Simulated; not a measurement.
# KCeS2 (R-3m): equation of state

Aim: energy against volume of KCeS2 in PBEsol, for its equilibrium volume and stiffness.

Everything below comes from runs of the program. Logs are shortened: lines on timing, memory, paths and dates and some standing lists are left out, and cuts for length are marked.

## 1. The structure

Symmetry: R-3m, No. 166, trigonal system. Conventional cell: a = 4.236 Å, b = 4.236 Å, c = 21.975 Å, α = 90.00°, β = 90.00°, γ = 120.00°. Ce (site symmetry -3m) is surrounded by 6 S at 2.88 Å. Around K (site symmetry -3m) lie 6 S at 3.25 Å. S (site symmetry 3m) is surrounded by 3 Ce at 2.88 Å and 3 K at 3.25 Å.

The cell is a database's computed one.

## 2. Single point, PBEsol, collinear spin, ferromagnetic start, 26.75 Å³/atom (volume scaled by 0.94)

Contents of input.yaml:

```yaml
crystal:
  lattice:
    - [2.0746837223, 1.1978192056, 7.1755432544]
    - [-2.0746837223, 1.1978192056, 7.1755432544]
    - [0.0, -2.3956384112, 7.1755432544]
  atoms:
    - { symbol: Ce, position: [0.0, 0.0, 0.0], spin: 1.0 }
    - { symbol: K, position: [0.5, 0.5, 0.5] }
    - { symbol: S, position: [0.73611808, 0.73611808, 0.73611808] }
    - { symbol: S, position: [0.26388192, 0.26388192, 0.26388192] }
hamiltonian:
  xc: pbesol
  pseudopotentials: { kind: paw }
magnetization:
  spin_polarized: true
kpoints:
  mp_grid: { grid: [7, 7, 7] }
scf:
  occupations: { method: fermi_dirac, width: 0.05 }
output:
  forces: true
  stress: true
  eigenvalues: true
```

Potentials or basis: built-in PAW.

Run with:

```bash
$ dft run input.yaml --threads 2 --pin off --max-ram 5632MiB --backend cpu --events-out ev --progress --plain --runs-dir out
```

Output:

```text
Warning: RAYON_NUM_THREADS=2 ignored (pool sized by the plan → 2); use --threads N
basis.fft_grid_basis auto: the FFT boxes are laid along the combinations [[1, 0, -1], [0, 1, -1], [0, 0, 1]] of the cell's own vectors, 4.149, 4.149 and 7.565 Å long. The dense box has 30×30×54 points. Along the cell's own vectors, as sized, it would have 54×54×54, 3.24 times as many. Of the 12 symmetry operations that the crystal satisfies within crystal.symmetry.tolerance (time reversal apart; of a slab, those that keep its plane) the dense box along the cell's own vectors carries 12, and the one as laid loses 8 of those. basis.fft_grid_basis: typed keeps the cell's own vectors: state it where this run's energies or levels are differenced outside the engine with another run's, or held beside a run that keeps those vectors.
band count auto-derived: 27 (N_el = 33.0; filled up to band 17; 21 by the electrons, moments and atoms)
Engine: dft, x86_64-unknown-linux-gnu
Pseudopotentials: kind: paw
Pseudopotential: Ce, paw, valence charge 12, recommended cutoff 420 eV (normal), Ce.paw
Pseudopotential: K, paw, valence charge 9, recommended cutoff 420 eV (normal), K.paw
Pseudopotential: S, paw, valence charge 6, recommended cutoff 420 eV (normal), S.paw
Functional definition: PBEsol
  exchange = pbesol_x
  correlation = pbesol_c
Crystal: 4 atoms, lattice volume = 106.991 Å³
Basis set: ecut = 420 eV, 2063 PW (Γ), FFT grids on a1−a3, a2−a3, a3, exchange–correlation on 60×60×108 points (8 copies of the dense FFT grid, shifted against one another)
Bands: 27, of which v1, the nominal top of the filled ones, is band 17 counted from 1 (16 counted from 0)
Symmetry: 12 space group operations
Space group: R-3m (ITA 166), of the structure as read, at distance tolerance 4.7e-5 Å
Magnetic group: BNS 166.97 (UNI 1327), of the structure as read, at distance tolerance 4.7e-5 Å
k-points: 44 of 343
Non-local potential: Ce, projectors of the file, l = 0: 3, l = 1: 2, l = 2: 2, l = 3: 3
Non-local potential: K, projectors of the file, l = 0: 3, l = 1: 2, l = 2: 2
Non-local potential: S, projectors of the file, l = 0: 2, l = 1: 2, l = 2: 2
PAW form: soft (Blöchl's): semilocal exchange-correlation on the pseudo side does not see the compensation charge
PAW frozen core: Ce, regenerated for the run's functional, and the local potential with it (the file was generated under x = pbe(κ = 0.804, μ = 0.2195149727645171), c = pbe(β = 0.06672455060314922))
PAW frozen core: K, regenerated for the run's functional, and the local potential with it (the file was generated under x = pbe(κ = 0.804, μ = 0.2195149727645171), c = pbe(β = 0.06672455060314922))
PAW frozen core: S, regenerated for the run's functional, and the local potential with it (the file was generated under x = pbe(κ = 0.804, μ = 0.2195149727645171), c = pbe(β = 0.06672455060314922))
PAW one-centre angular grid: Ce, 590 points (default); XC on 64 Gauss nodes
PAW one-centre angular grid: K, 110 points (default); XC on 64 Gauss nodes
PAW one-centre angular grid: S, 110 points (default); XC on 64 Gauss nodes
[... 17 lines left out ...]
SCF iter  11: F=—  HF=-9777.752550 eV  |F-HF|=—  |Δ(HF+E_count)|=   8.09e-7  Δρ=1.16e-5 (↑1.16e-5 ↓3.42e-6)  dr2=2.62e-7  dr2_m=2.62e-8  M=0.999 μB ∫|m|=1.081 μB  β_m=1.00  ethr=4.26e-9  ⟨swp⟩=2.2  Hψ=4074  notcnv=0
SCF iter  12: F=—  HF=-9777.752551 eV  |F-HF|=—  |Δ(HF+E_count)|=   3.25e-7  Δρ=4.15e-6 (↑4.15e-6 ↓1.43e-6)  dr2=5.40e-8  dr2_m=2.93e-9  M=0.999 μB ∫|m|=1.081 μB  β_m=1.00  ethr=7.95e-10  ⟨swp⟩=2.0  Hψ=4055  notcnv=0
SCF iter  13: F=-9777.752551 eV  HF=-9777.752551 eV  |F-HF|=2.52e-8  |Δ(HF+E_count)|=   4.02e-8  Δρ=3.04e-6 (↑3.04e-6 ↓6.78e-7)  dr2=2.91e-8  dr2_m=1.59e-9  M=0.999 μB ∫|m|=1.081 μB  ethr=1.64e-10  ⟨swp⟩=2.2  Hψ=8271  notcnv=0
SCF 1 converged in 13 iterations: F = -9777.752551 eV  dr2 = 2.91e-8
SCF converged after 13 iterations
Magnetization: 0.9993 μB (16.9996 up, 16.0004 down)
Absolute magnetization: 1.0810 μB (∫|ρ↑−ρ↓|, with the PAW one-centre terms)
Spin contamination: 0.0035 ħ² per cell (⟨S²⟩ above its minimum at these occupations)
Per-site moments (μB) at R_I (Å): [(0.8965014652888212, 1.1648486142398802), (0.0018769210844678938, 1.3121486154326854), (-0.017157507930697785, 1.1648486142398802), (-0.01715750793069772, 1.1648486142398802)]
Free energy (F): -9777.752551 eV
Harris-Foulkes:  -9777.752551 eV  (|F-HF|=2.52e-8)
Internal energy: -9777.695237 eV  (E = F + TS)
E sigma→0 (E₀):  -9777.723894 eV
Entropy (-TS):   -0.057313 eV (-14.328 meV/atom)
Fermi energy:    8.247715 eV
--- Per-component energies (eV) ---
  E_band       = -143.416252
  E_kinetic    = 838.134212
  E_local      = -1318.844738  (includes V_loc(G=0)·N_el)
  E_nonlocal   = 35.327247
  E_hartree    = 447.591777
  E_xc         = -547.917022
  E_vxc        = -586.155253  (∫ρ·V_xc dr)
  E_paw        = -7321.331118  (= ΣΔE_a)
  E_vpaw       = -7.065121  (= ΣTr[D̂ρ^β])
  E_aug_tail   = 0.000000  (compensation charges beyond the density's cutoff)
  E_ewald      = -1911.113674
  E_core_change = 0.458079  (= ΣΔE_core)
  E_smearing   = -0.057313  (= −TS)
  E_closure    = -0.000000  (closes the sum)
  Σ components = -9777.752551   (vs F -9777.752551, Δ=0.00e0)
--- Forces (eV/Å), atoms counted from 1 ---
  atom   1  Ce    -0.00000000     0.00000000     0.00000000
  atom   2  K      0.00000000    -0.00000000     0.00000000
  atom   3  S      0.00000000     0.00000000    -0.01718332
  atom   4  S      0.00000000    -0.00000000     0.01718332
  max |Σ_I F_I| component: 3.47e-18 eV/Å
--- Stress (GPa, compression-positive) ---
        0.081050       0.000000      -0.000000
        0.000000       0.081050       0.000000
       -0.000000       0.000000       0.502513
  P = ⅓ Tr σ = 0.2215 GPa (2.215 kbar)
--- Band table (eV; the first three rows and the last of 88) ---
  k-point 0 ↑: bands = ["-26.7742", "-22.4326", "-9.9351", "-9.4512", "-9.4512", "-6.1462", "-5.9628", "-5.9628", "-4.9270", "-3.7407", "3.3915", "4.3189", "4.3189", "5.5457", "5.7642", "5.7642", "8.1627", "8.5788", "8.5788", "8.6841", "8.9176", "8.9176", "9.0200", "9.5584", "9.5584", "10.0402", "10.1318"]
  k-point 1 ↑: bands = ["-26.7671", "-22.4296", "-9.8900", "-9.6013", "-9.4742", "-6.1309", "-6.0326", "-5.9722", "-4.6952", "-3.8807", "3.6228", "4.2858", "4.4131", "5.2270", "5.6412", "5.6517", "8.1542", "8.5310", "8.5404", "8.6366", "8.6446", "8.7735", "8.9019", "9.5241", "10.1096", "10.3138", "10.7701"]
  k-point 2 ↑: bands = ["-26.7511", "-22.4227", "-9.9193", "-9.7668", "-9.5250", "-6.1728", "-6.0757", "-5.9931", "-4.3717", "-4.0502", "3.9092", "4.2707", "4.5676", "4.6593", "5.4948", "5.6072", "8.1635", "8.4117", "8.4160", "8.5227", "8.6094", "8.7376", "8.7521", "9.2089", "10.9607", "11.0111", "11.2760"]
  k-point 43 ↓: bands = ["-26.3265", "-22.4285", "-9.5563", "-9.2686", "-9.1296", "-6.2052", "-6.0187", "-5.9705", "-4.4510", "-4.0425", "3.9914", "4.1234", "4.4810", "5.2906", "5.4114", "5.6421", "8.8621", "8.9546", "8.9594", "9.0660", "9.2716", "9.3011", "9.3724", "9.7129", "10.3896", "10.6527", "11.1053"]
```

Run time: 9.7 s. Hardware: 2 threads of AMD EPYC 7R43 (Zen 3), shared host; peak memory 0.59 GiB.

What came out:

```yaml
Free_energy: -9777.7526 eV
Pressure: 0.2 GPa
Band_gap_on_the_k_mesh: none (metal or under the smearing width)
Net_moment: 1.00 μB per cell
Absolute_moment: 1.08 μB per cell
Site_moments: Ce +0.90; K +0.00; S -0.02 μB
```

Caveat: the magnetic or orbital state may not be the lowest; spin-orbit coupling is left out, which moves the levels of the heavy elements; without U or exact exchange the f levels are misplaced, which can close gaps and shift moments and volumes; the PAW data sets come from PBE, with cores solved anew for the run's functional, which leaves a small shift of forces and pressure.

[end of part 1 of 2]
